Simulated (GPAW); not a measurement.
Crystal: Sn.

```
Sn
1.0
     0.00000    3.23334    3.23334
     3.23334    0.00000    3.23334
     3.23334    3.23334    0.00000
Sn
2
Direct
  0.75000 0.75000 0.75000
  0.50000 0.50000 0.50000
```

This isn't the form of Sn at room conditions, which is tetragonal (white tin).

| Quantity | Value |
| --- | --- |
| Program | GPAW 26.7.0 |
| Task | relaxation of cell and atoms |
| Functional | r2SCAN |
| Potentials or basis | GPAW PAW data sets (gpaw-data 1.2.1) |
| Cutoff | 600 eV |
| Basis | pw |
| k mesh | 6 × 6 × 6 |
| Occupations | fermi-dirac, width 0.05 eV |
| Spin | no spin polarisation |

At the start: pressure 2.1 GPa; volume 33.80 Å³/atom.

Where does the relaxation end?

Over 3 steps the energy falls by 9.6 meV/atom and the volume is 35.25 Å³/atom (+4.3 %); space group Fd-3m (No. 227, to 0.05 Å).

Step by step:
```tsv
step	energy change (eV)	largest force (eV/Å)	pressure (GPa)	volume (Å³)
1	0.0000	0.0000	2.10	67.61
2	-0.0075	0.0000	1.61	68.25
3	-0.0191	0.0000	0.09	70.49
```

Final structure:
```
Sn
1.0
     0.00000    3.27875    3.27875
     3.27875    0.00000    3.27875
     3.27875    3.27875    0.00000
Sn
2
Direct
  0.75000 0.75000 0.75000
  0.50000 0.50000 0.50000
```

Caveat: the real-space grid changes only in steps as the cell moves; the PAW data sets were made with another functional, which shifts forces and pressure a little.

Run time: the r2SCAN cell relaxation behind this (2 atoms in its input) took 2.2 min of wall time on one thread of Intel Xeon 6975P-C (Granite Rapids). The host was shared, so the time is rough.
